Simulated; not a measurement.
**Y: the effect of functional**

Crystal: Y.

```
Y
1.0
     3.64740    0.00000    0.00000
    -1.82370    3.15874    0.00000
     0.00000    0.00000    5.73060
Y
2
Cartesian
  1.8237 1.0529 4.2980
  0.0000 2.1058 1.4326
```

Alike in all runs:

| Quantity | Value |
| --- | --- |
| Program | unnamed code |
| Task | band structure |
| Potentials or basis | all-electron LAPW, scalar-relativistic |
| Cutoff | 133 eV (chosen from the basis error) |
| Basis error allowed | 0.001 eV/atom |
| k mesh | 8 × 8 × 5 |
| Occupations | fermi-dirac, width 0.05 eV |
| Spin | no spin polarisation |

One run gave: pressure -3.8 GPa. Which functional did it use?
A. LDA
B. r2SCAN
C. PBE
D. PBEsol

A.

```csv
functional,pressure (GPa)
PBEsol,-2.0
LDA,-3.8
r2SCAN,0.7
PBE,-0.1
```

Run times: 4 timed runs behind this (inputs of 2 atoms) took 7.2 to 9 s of wall time each, on one thread of Arm Neoverse V2. The hosts were shared, and the program was a development build.
